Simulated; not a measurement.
Before relaxation, 1 SiCl4 a cell, flat, over a top S site (ZrS2, P-3m1 (No. 164), (0 0 1) face):

```xyz
17
Lattice="7.2700 0.0000 0.0000 -3.6350 6.2960 0.0000 0.0000 0.0000 23.2654" Properties=species:S:1:pos:R:3 pbc="T T T"
S     1.8175    1.0493    8.0000
S     0.0000    4.1974    8.0000
S     5.4525    1.0493    8.0000
S     3.6350    4.1974    8.0000
Zr    0.0000    0.0000    9.4640
Zr   -1.8175    3.1480    9.4640
Zr    3.6350    0.0000    9.4640
Zr    1.8175    3.1480    9.4640
S     0.0000    2.0987   10.9280
S    -1.8175    5.2467   10.9280
S     3.6350    2.0987   10.9280
S     1.8175    5.2467   10.9280
Si    1.6472    2.2831   14.6800
Cl    0.0000    2.0987   13.5080
Cl    1.8316    0.6359   15.8520
Cl    1.4627    3.9303   15.8520
Cl    3.2944    2.4676   13.5080
```

All numbers below come from DFT PBE+D3(BJ), scalar-relativistic, plane waves, PAW. Plane waves to 420 eV, a k mesh through Γ of 3×3×1 on the computed 17-atom cell and Gaussian smearing (0.05 eV); no spin polarisation. A dipole correction removes the field between periodic images along c.

Atoms 1, 2, 3, 4 (counted from 1) are held. The cell is fixed. Force threshold 0.04 eV/Å.

```
step E − E_final (eV) largest force (eV/Å)
   1             1.124                 1.919
   2             0.536                 0.520
   3             0.367                 0.247
   4             0.255                 0.156
   5             0.193                 0.073
   6             0.167                 0.053
   7             0.158                 0.046
   8             0.151                 0.035
   9             0.147                 0.120
  10             0.144                 0.158
  11             0.138                 0.185
  12             0.130                 0.145
  13             0.124                 0.082
  14             0.117                 0.113
  15             0.110                 0.158
  16             0.101                 0.153
  17             0.089                 0.050
  18             0.079                 0.108
  19             0.072                 0.181
  20             0.060                 0.218
  21             0.042                 0.070
  22             0.030                 0.110
  23             0.020                 0.156
  24             0.016                 0.293
  25             0.007                 0.060
  26             0.006                 0.122
  27             0.003                 0.039
  28             0.001                 0.046
  29             0.000                 0.028
  30             0.000                 0.021
```

Task: What is the final structure?

Result:
```xyz
17
Lattice="7.2700 0.0000 0.0000 -3.6350 6.2960 0.0000 0.0000 0.0000 23.2654" Properties=species:S:1:pos:R:3 pbc="T T T"
S     1.8175    1.0493    8.0000
S     0.0000    4.1974    8.0000
S     5.4525    1.0493    8.0000
S     3.6350    4.1974    8.0000
Zr    0.0007   -0.0012    9.4621
Zr   -1.8184    3.1484    9.4614
Zr    3.6351    0.0003    9.4660
Zr    1.8173    3.1486    9.4653
S     0.0001    2.0993   10.9174
S    -1.8165    5.2437   10.9277
S     3.6326    2.0992   10.9286
S     1.8196    5.2495   10.9284
Si    0.0115    2.0744   14.7952
Cl   -1.8381    2.6171   14.1343
Cl    0.4690    0.2082   14.1160
Cl    0.0219    2.0602   16.8317
Cl    1.4026    3.4070   14.1305
```

The end is the local minimum or symmetric point that this start leads to.

Cost: 1 run of about 37 core-minutes, on Arm Neoverse V1 (shared hosts).